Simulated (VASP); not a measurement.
# BeTe, self-consistent run: which settings are enough?

BeTe, Imm2 (no. 44), 2 atoms in the cell. R2SCANh; PAW potentials Te, Be (PBE set). VASP 6.6.1. The cell is changed on purpose: last atom moved by 0.04 Å along z, cell strained by +1.0% along z.

Wanted: energy within 10 meV/atom; forces within 0.05 eV/Å.

What the run is for: forces.

POSCAR:
```
BeTe
1.0
    0.0000000000      2.7700000000      2.7977000000
    2.7700000000      0.0000000000      2.7977000000
    2.7700000000      2.7700000000      0.0000000000
Te Be
1 1
Direct
    0.7500000000      0.7500000000      0.7500000000
    0.0072202200      0.0072202200     -0.0072202200
```

The series start from Plane-wave cutoff (eV): 320; k-point mesh: 4 × 4 × 4; FFT grid for exact exchange (PRECFOCK): Normal; Precision mode (PREC): Accurate; Bands in all (NBANDS): 14; Electronic algorithm: ALGO=Normal. Each series keeps the choices made before it, and each single choice may use up half of a tolerance. Times cover all steps of a run.

## Plane-wave cutoff (eV)

| Plane-wave cutoff (eV) | Energy less reference (meV/atom) | Forces, largest deviation (eV/Å) |
|---|---|---|
| 250 | 3 | 0.000 |
| 290 | 3 | 0.000 |
| 320 | 2 | 0.000 |
| 380 | 1 | 0.000 |
| 450 | 0 | 0.000 |
| 560 (reference) | 0 | 0.000 |

Chosen: 250, the loosest value from which every tighter one stays within half of the tolerance.

## k-point mesh

| k-point mesh | Energy less reference (meV/atom) | Forces, largest deviation (eV/Å) |
|---|---|---|
| 2 × 2 × 2 | 845 | 0.011 |
| 4 × 4 × 4 | 32 | 0.002 |
| 6 × 6 × 6 | 1 | 0.000 |
| 8 × 8 × 8 (reference) | 0 | 0.000 |

Chosen: 6 × 6 × 6.

## FFT grid for exact exchange (PRECFOCK)

| FFT grid for exact exchange (PRECFOCK) | Energy less reference (meV/atom) | Forces, largest deviation (eV/Å) | Time (s) |
|---|---|---|---|
| Fast | 0 | 0.000 | 329 |
| Normal | 0 | 0.000 | 629 |
| Accurate (reference) | 0 | 0.000 | 1765 |

Chosen: Fast.

## Precision mode (PREC)

| Precision mode (PREC) | Energy less reference (meV/atom) | Forces, largest deviation (eV/Å) | Time (s) |
|---|---|---|---|
| SingleN | 1 | 0.005 | 224 |
| Normal | 0 | 0.000 | 222 |
| Accurate (reference) | 0 | 0.000 | 329 |

Chosen: SingleN.

## Bands in all (NBANDS)

| Bands in all (NBANDS) | Energy less reference (meV/atom) | Forces, largest deviation (eV/Å) | Time (s) |
|---|---|---|---|
| 5 | 0 | 0.000 | 105 |
| 6 | 0 | 0.000 | 137 |
| 8 | 0 | 0.000 | 161 |
| 10 | 0 | 0.000 | 174 |
| 14 | 0 | 0.000 | 224 |
| 24 (reference) | 0 | 0.000 | 363 |

Chosen: 5.

A joint check of all choices isn't shown.

## The input

INCAR.step1:
```
ISMEAR   = 0              # smearing method
SIGMA    = 0.03           # smearing width, eV
LWAVE    = True           # write WAVECAR
LCHARG   = False          # write CHGCAR
ISIF     = 2              # what is computed and relaxed
PREC     = SingleN        # precision mode
LASPH    = True           # aspherical terms in the spheres
LREAL    = False          # projectors in reciprocal space
ALGO     = Normal         # electronic algorithm
EDIFF    = 1E-5           # SCF threshold, eV
NELM     = 120            # most SCF steps
GGA_COMPAT= False        
ENCUT    = 250            # plane-wave cutoff, eV
EFERMI   = MIDGAP       
GGA      = PE             # functional
NBANDS   = 5              # bands
```

INCAR.step2, as INCAR.step1 but for:
```
- LWAVE = True
- EDIFF = 1E-5
- GGA = PE
+ METAGGA = R2SCAN
+ LHFCALC = True
+ AEXX = 0.1
+ LWAVE = False
+ EDIFF = 1E-6
+ LMIXTAU = True
+ PRECFOCK = Fast
+ ISTART = 1
```

KPOINTS:
```
Automatic mesh
0
Gamma
  6 6 6
  0 0 0
```

Commands (each step's output is kept before the next begins):
```
cat potpaw_PBE.64/Te/POTCAR potpaw_PBE.64/Be/POTCAR > POTCAR
cp INCAR.step1 INCAR
mpirun -np 1 vasp_std > vasp.out
cp INCAR.step2 INCAR
mpirun -np 1 vasp_std > vasp.out
```

The chosen input took VASP 6.6.1 105 s on 1 core (Intel Xeon Platinum 8488C (Sapphire Rapids)), a shared host.

## An input that fails: exchange mesh reduced by a factor that does not divide the mesh

VASP's message: internal error in FOCK_FCC: number of k-points incorrect 0 64 5 5 5 If you are not a developer, you should not encounter this problem. Please submit a bug report.

Changes against the starting input:
```
(step 2)
- NELM = 120
+ NELM = 63
+ NKRED = 5
```
